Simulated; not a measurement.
# NbB2 under changes of volume

One of the cells (9.089 Å³/atom); the others are scaled copies at fixed shape and fractional positions:

```
Nb B
1.0
     3.08600    0.00000    0.00000
    -1.54300    2.67255    0.00000
     0.00000    0.00000    3.30600
Nb B
1 2
Cartesian
  0.0000 0.0000 0.0000
  1.5430 0.8909 1.6530
  0.0000 1.7817 1.6530
```

- Program: an electronic-structure code
- Functional: r2SCAN
- Potentials or basis: built-in PAW
- Cutoff: 500 eV (not typed: the program's choice for these potentials)
- k mesh: 10 × 10 × 8
- Occupations: fermi-dirac, width 0.05 eV
- Spin: no spin polarisation

```tsv
volume (Å³/atom)	energy over the lowest point (meV/atom)	pressure (GPa)
8.543	53.82	26.8
8.725	28.06	18.7
8.907	11.04	11.4
9.089	1.93	4.8
9.271	0.00	-1.2
9.452	?	?
9.634	15.04	-11.6
```

Problem. What does the run at 9.452 Å³/atom give?

Solution. Energy over the lowest point 4.58 meV/atom; pressure -6.7 GPa.

Worked out: A Birch-Murnaghan fit of order 3 (a polynomial in V^(-2/3)) to the other rows has its minimum at 9.23 Å³/atom with B0 = V·E''(V) = 297 GPa and B' = 3.9 at fixed shape and positions, which overstates the stiffness. It gives 4.55 meV/atom at 9.452 Å³/atom, against the run's 4.58, and -dE/dV = -6.7 GPa, against -6.7.

Energies are extrapolated to zero smearing.

Caveats: the PAW data sets come from PBE, with cores solved anew for the run's functional, which leaves a small shift of forces and pressure.

Timing: 7 timed runs behind this (r2SCAN single point; inputs of 3 atoms) needed 2.1 to 2.6 s of wall time each (median 2.3 s), on 2 threads of Arm Neoverse V1. Launch command: `dft run input.yaml --threads 2 --pin off --max-ram 5632MiB --backend cpu --events-out ev --progress --plain --runs-dir out`. The hosts were shared with other jobs. The program was a development build.
